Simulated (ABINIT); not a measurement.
Runs of ABINIT 10.8.3 (patched build) on InTe. It takes space group Fm-3m (No. 225, cubic). Conventional cell: a = 6.160 Å, b = 6.160 Å, c = 6.160 Å, α = 90.00°, β = 90.00°, γ = 90.00°. Te (site symmetry m-3m) has 6 In at 3.08 Å as nearest neighbours. In (site symmetry m-3m) has 6 Te at 3.08 Å as nearest neighbours. 

| task | level | potentials or basis | spin | k mesh | cutoff (eV) | fine-grid cutoff | most SCF steps | mixing weight (diemix) | other keys | mesh quality | gap on the mesh (eV) | pressure (GPa) | V0 of scaled cells (Å³/atom) | B0 (GPa) |
| --- | --- | --- | --- | --- | --- | --- | --- | --- | --- | --- | --- | --- | --- | --- |
| equation of state | PBEsol | JTH PAW PBE v2.0 | off | 8 × 8 × 8 | 463 | 925.187 eV | - | - | - | not flagged | - | - | (b) | 49 |
| single point | r2SCAN | JTH PAW PBE v2.0 | off | 5 × 5 × 5 | 544 | 1088.46 eV | - | - | - | not flagged | none | - | - | - |
| single point | HSE06 | SPMS NC PBE v1.0 | off | 3 × 3 × 3 | 735 | - | 60 | 0.3 | diemix = 0.3 | coarse | none | 0.6 | - | - |
| equation of state | PBE+D3(BJ) | JTH PAW PBE v2.0 | off | 8 × 8 × 8 | 463 | 925.187 eV | - | - | - | not flagged | - | - | 29.66 | 48 |
| single point | PBEsol | JTH PAW PBE v2.0 | off | 6 × 6 × 6 | 463 | 925.187 eV | - | - | - | not flagged | none | - | - | - |
| single point | PBE0 | SPMS NC PBE v1.0 | off | 3 × 3 × 3 | 735 | - | 60 | - | - | coarse | none | (a) | - | - |
| band structure | HCTH407 | JTH PAW PBE v2.0 | SOC, no magnetisation | 8 × 8 × 8 | 463 | 925.187 eV | - | - | - | not flagged | none | - | - | - |

Alike in all rows: cell as given; smearing fermi-dirac 0.05 eV.

Problem. Estimate the missing entries.

Solution. (a) 0.1; (b) 29.31.

Caveats: some runs use coarse meshes; the PAW data sets were made with another functional, which shifts forces and pressure a little (some runs); pressures at fixed basis lie under the slope of the energies (some runs); exact exchange is summed on a coarse mesh, which widens gaps by tenths of an eV (some runs); the potentials were made for another functional, which shifts forces and pressure (some runs); Libxc's HSE differs a little from that of other programs (some runs).

A k mesh can miss the band edges, and rows without SOC leave out spin-orbit coupling on In, Te.

A gap of «none» marks a metal or a gap under the smearing width.

The runs don't all hold the same shells in valence.

Wall-clock times with 2 atoms in the input: PBEsol single point, 15 s on one thread; r2SCAN single point, 38 s on one thread; PBE+D3(BJ) equation of state, 1.8 min on one thread; PBEsol equation of state, 2.2 min on one thread; HSE06 single point, 3.8 min on 4 MPI ranks; PBE0 single point, 4 min on 4 MPI ranks; HCTH407 band structure with spin-orbit coupling, 6 min on one thread. They ran on Arm Neoverse V1. Launch command of the longest: `abinit run.abi > log 2>&1`. This isn't a like-for-like benchmark. The hosts were shared with other jobs.
